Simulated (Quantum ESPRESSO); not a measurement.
Crystal: NiPt.

```
Pt Ni
1.0
     2.70994    0.00000    0.00000
     0.00000    2.70994    0.00000
     0.00000    0.00000    3.57832
Pt Ni
1 1
Direct
  0.00000 0.00000 0.00000
  0.50000 0.50000 0.50000
```

The cell comes from a database or a generator and needn't be the stable form of this composition.

Base run:

| Property | Result |
| --- | --- |
| Program | Quantum ESPRESSO 7.5 |
| Functional | PBEsol |
| Potentials or basis | GBRV 1.5 PBEsol |
| Cutoff | 612 eV |
| Density cutoff | 4898 eV |
| k mesh | 8 × 8 × 7 |
| Occupations | fermi-dirac, width 0.05 eV |
| Spin | collinear spin, ferromagnetic start |
| Starting moments | [0.0, 1.0] μB |
| Hubbard terms | Ni d U = 4 eV, Pt d U = 4 eV |

Its results: band gap on the k mesh none (metal or under the smearing width); pressure 5.1 GPa; net moment 1.43 μB per cell; site moments Pt +0.31; Ni +1.19 μB.

Q: The run is repeated on the same cell with these changes: hubbard terms from Ni d U = 4 eV, Pt d U = 4 eV to Ni d U = 5 eV, Pt d U = 5 eV. What comes out?

A: Band gap on the k mesh none (metal or under the smearing width); pressure 9.3 GPa; net moment 1.53 μB per cell; site moments Pt +0.28; Ni +1.32 μB.

Caveats: the U is typed as a test and isn't derived for this compound.

Run times: of two timed runs behind this (PBEsol+U single point; inputs of 2 atoms), the shorter needed 34 s of wall time and the longer 38 s, on 2 MPI ranks of AMD EPYC 7R43 (Zen 3). Launch command: `OMP_NUM_THREADS=1 mpirun -n 2 pw.x -nk 2 -in pw.in > pw.out`. The hosts were shared with other jobs.
